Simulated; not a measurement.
**NaF (Villiaumite): the effect of functional**

Crystal: NaF (Villiaumite).

```xyz
2
Lattice="0.0000 2.3044 2.3044 2.3044 0.0000 2.3044 2.3044 2.3044 0.0000" Properties=species:S:1:pos:R:3 pbc="T T T"
Na    0.0000    0.0000    0.0000
F     2.3044    2.3044    2.3044
```

The cell isn't the ideal one: volume scaled by 0.98.

Alike in all runs:

```yaml
Program: an electronic-structure code
Task: single point
Potentials_or_basis: all-electron LAPW, scalar-relativistic
Basis_error_allowed: 0.001 eV/atom
k_mesh: 10 × 10 × 10
Occupations: fermi-dirac, width 0.05 eV
Spin: no spin polarisation
```

| functional | cutoff | gap on the mesh (eV) | pressure (GPa) |
| --- | --- | --- | --- |
| LDA | 265 eV (chosen from the basis error) | ? | ? |
| PBEsol | 266 eV (chosen from the basis error) | 6.26 | 0.7 |
| r2SCAN | 265 eV (chosen from the basis error) | 7.22 | -0.5 |

Task: What does the run with functional LDA give?

Result: gap on the mesh 6.05 eV; pressure -3.6 GPa.

A k mesh can miss the band edges.

Wall-clock times with 2 atoms in the input: PBEsol single point, 4.5 s; r2SCAN single point, 5.7 s; LDA single point, 6.9 s. They ran on one thread of Intel Xeon Platinum 8259CL (Skylake/Cascade Lake). This isn't a like-for-like benchmark. The hosts were shared, so the times are rough. The program was a development build.
